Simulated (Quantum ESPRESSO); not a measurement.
The system is SiC (Moissanite 3C).

```
Si C
1.0
     0.00000    2.17900    2.17900
     2.17900    0.00000    2.17900
     2.17900    2.17900    0.00000
Si C
1 1
Direct
  0.00000 0.00000 0.00000
  0.75000 0.75000 0.75000
```

| Property | Result |
| --- | --- |
| Program | Quantum ESPRESSO 7.5 |
| Task | phonons |
| Functional | revPBE |
| Potentials or basis | GBRV 1.5 PBE |
| Cutoff | 612 eV |
| Density cutoff | 4898 eV |
| k mesh | 6 × 6 × 6, shifted |
| Occupations | fermi-dirac, width 0.05 eV |
| Spin | no spin polarisation |
| Mixing beta | 0.5 |
| Most SCF iterations | 120 |
| SCF threshold | 4e-10 Ry |

The cell and the atoms were relaxed first, to 10.53 Å³/atom (a = 3.099 Å, b = 3.099 Å, c = 3.099 Å, α = 60.00°, β = 60.00°, γ = 60.00°), and the response was taken there.

The first run showed a gap, so the response started from a second, tighter run with fixed occupations.

What is the highest optical frequency at the zone centre, leaving out the macroscopic field of polar modes?

773 cm⁻¹, a mode of symmetry T2 (IR and Raman). With the field the highest mode lies at 944 cm⁻¹.

Optical modes at Γ, degenerate ones joined, polar ones without the macroscopic field:
| cm⁻¹ | components | symmetry | active in | IR intensity, summed ((D/Å)²/amu) |
| --- | --- | --- | --- | --- |
| 773 | 3 | T2 | IR and Raman | 60.25 |

Zone-centre frequencies without and with the macroscopic field along z (cm⁻¹):
```
                optical modes in rising order
       without                    773 773 773
with the field                    773 773 944
```

Caveat: the potentials were made for another functional, which shifts forces and pressure.

Time and hardware: the revPBE phonon run behind this took 58 s of wall time on one thread of Arm Neoverse V2. The host was shared with other jobs.
